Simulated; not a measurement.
Run this with the Python package of the program (0.2.0) and show what comes out.

Contents of `input.yaml`:
```yaml
crystal:
  lattice:
    - [3.016326, 1.741476, 4.822173]
    - [-3.016326, 1.741476, 4.822173]
    - [0.0, -3.482953, 4.822173]
  atoms:
    - { symbol: Li, position: [0.877318, 0.877318, 0.877318] }
    - { symbol: Li, position: [0.502798, 0.502798, 0.502798] }
    - { symbol: Cr, position: [0.983224, 0.502938, 0.502938], spin: 3.9 }
    - { symbol: Cr, position: [0.502938, 0.983224, 0.502938], spin: 3.9 }
    - { symbol: Cr, position: [0.502938, 0.502938, 0.983224], spin: 3.9 }
    - { symbol: Sn, position: [0.114039, 0.114039, 0.114039] }
    - { symbol: O, position: [0.73801, 0.73801, 0.73801] }
    - { symbol: O, position: [0.753991, 0.753991, 0.283611] }
    - { symbol: O, position: [0.753991, 0.283611, 0.753991] }
    - { symbol: O, position: [0.283611, 0.753991, 0.753991] }
    - { symbol: O, position: [0.711538, 0.260122, 0.260122] }
    - { symbol: O, position: [0.260122, 0.711538, 0.260122] }
    - { symbol: O, position: [0.260122, 0.260122, 0.711538] }
    - { symbol: O, position: [0.255356, 0.255356, 0.255356] }
magnetization:
  spin_polarized: true
kpoints:
  mp_grid: { kspacing: 0.3 }
hamiltonian:
  xc: lda
scf:
  occupations: { method: fermi_dirac, width: 0.1 }
output:
  forces: true
  stress: true
phonons:
  method: fd
  supercell: [2, 2, 2]
```

The script, `convert_li2cr3sno8.py`:
```python
"""Turn an input file for Li2Cr3SnO8 into a chain of calls."""

import dft

calculation = dft.Calculation.from_yaml("input.yaml")
print(calculation.to_python())
```

```console
$ python convert_li2cr3sno8.py
(
    az.Lattice.of(((3.016326, 1.741476, 4.822173), (-3.016326, 1.741476, 4.822173), (0.0, -3.482953, 4.822173)))
    .atom("Li", (0.877318, 0.877318, 0.877318))
    .atom("Li", (0.502798, 0.502798, 0.502798))
    .atom("Cr", (0.983224, 0.502938, 0.502938), moment=3.9)
    .atom("Cr", (0.502938, 0.983224, 0.502938), moment=3.9)
    .atom("Cr", (0.502938, 0.502938, 0.983224), moment=3.9)
    .atom("Sn", (0.114039, 0.114039, 0.114039))
    .atom("O", (0.73801, 0.73801, 0.73801))
    .atom("O", (0.753991, 0.753991, 0.283611))
    .atom("O", (0.753991, 0.283611, 0.753991))
    .atom("O", (0.283611, 0.753991, 0.753991))
    .atom("O", (0.711538, 0.260122, 0.260122))
    .atom("O", (0.260122, 0.711538, 0.260122))
    .atom("O", (0.260122, 0.260122, 0.711538))
    .atom("O", (0.255356, 0.255356, 0.255356))
    .calculation()
    .kpoints(spacing=0.3)
    .functional("lda")
    .spin("collinear")
    .occupations(method="fermi_dirac", width=0.1)
    .phonons(method="fd", supercell=(2, 2, 2))
    .forces()
    .stress()
)
```

The input is only written out: it wasn't run, and its settings aren't tested. The structure comes from a database and needn't be a stable phase.

Cost: the run behind this (14 atoms in its input) needed 0.4 s of wall time on one thread of Arm Neoverse V1. The host was shared, and the program was a development build.
